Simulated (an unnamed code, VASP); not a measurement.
ZrB in VASP and in the unnamed code

File INCAR:

```
SYSTEM = ZrB
  PREC = Accurate
  ENCUT = 520
  EDIFF = 1E-6
  ISMEAR = 0
  SIGMA = 0.1
  LREAL = .False.
  LASPH = .True.
  NELM = 100
  ALGO = Normal
  ISIF = 2
  LWAVE = .False.
  LCHARG = .False.
  GGA = PS
  NBANDS = 14
```

The input KPOINTS:

```
Automatic mesh
0
Gamma
  16 16 16
  0 0 0
```

POSCAR

```
ZrB
1.0
    0.0000000000      2.3171880000      2.3171880000
    2.3171880000      0.0000000000      2.3171880000
    2.3171880000      2.3171880000      0.0000000000
Zr B
1 1
Direct
    0.0000000000      0.0000000000      0.0000000000
    0.5000000000      0.5000000000      0.5000000000
```

Input for the unnamed code:

```yaml
crystal:
  lattice:
    - [0.0, 2.317188, 2.317188]
    - [2.317188, 0.0, 2.317188]
    - [2.317188, 2.317188, 0.0]
  atoms:
    - { symbol: Zr, position: [0.0, 0.0, 0.0] }
    - { symbol: B, position: [0.5, 0.5, 0.5] }
basis:
  ecutwfc: 420
kpoints:
  mp_grid: { grid: [16, 16, 16] }
hamiltonian:
  xc: pbesol
scf:
  occupations: { method: gaussian, width: 0.1 }
output:
  forces: true
  stress: true
  eigenvalues: true
  write_density: true
  write_potential: true
  elf: true
  volumetric_format: npy
```

Alike in both runs: task single point; functional PBEsol; k mesh 16 × 16 × 16; occupations gaussian, width 0.1 eV; no spin polarisation.

|  | VASP | unnamed code |
| --- | --- | --- |
| version | VASP 6.6.1 | unnamed code |
| potentials or method | VASP PAW PBE potentials, release 64 (Zr_sv, B) | scalar-relativistic, plane waves, PAW |
| plane-wave cutoff (eV) | 520 | 420 |
| valence electrons in the cell | 15 | 15 |

The unnamed code gave:

```
gap on the k mesh at the Fermi level (eV) : none
pressure (GPa)                            : 32.2
```

Q: What did VASP give for the same quantities?

A: gap on the k mesh at the Fermi level (eV): none; pressure (GPa): 32.5.

A gap of «none» marks a metal or a gap that the smearing closes. The functional is the same, so the differences come from potentials, cutoffs and numerics.

Caveats: so large a pressure means that the cell lies far from this level's equilibrium, or that cutoff or potentials fall short (VASP); the potentials were made for another functional, which shifts forces and pressure (VASP).

Cost of the runs:

|  | VASP | unnamed code |
| --- | --- | --- |
| wall time | not given | 7.8 s |
| run on | 1 core | 1 thread |
| processor | Intel Xeon 6975P-C (Granite Rapids) | not recorded |
| launch command | `mpirun -np 1 vasp_std > vasp.out` | `dft run input.yaml --threads 1 --pin off --max-ram 1331MiB --backend cpu --events-out ev --progress --plain --runs-dir out` |

Each run was timed once on a shared host, so it is rough. A run may also have computed things that aren't shown. The unnamed code was a development build.
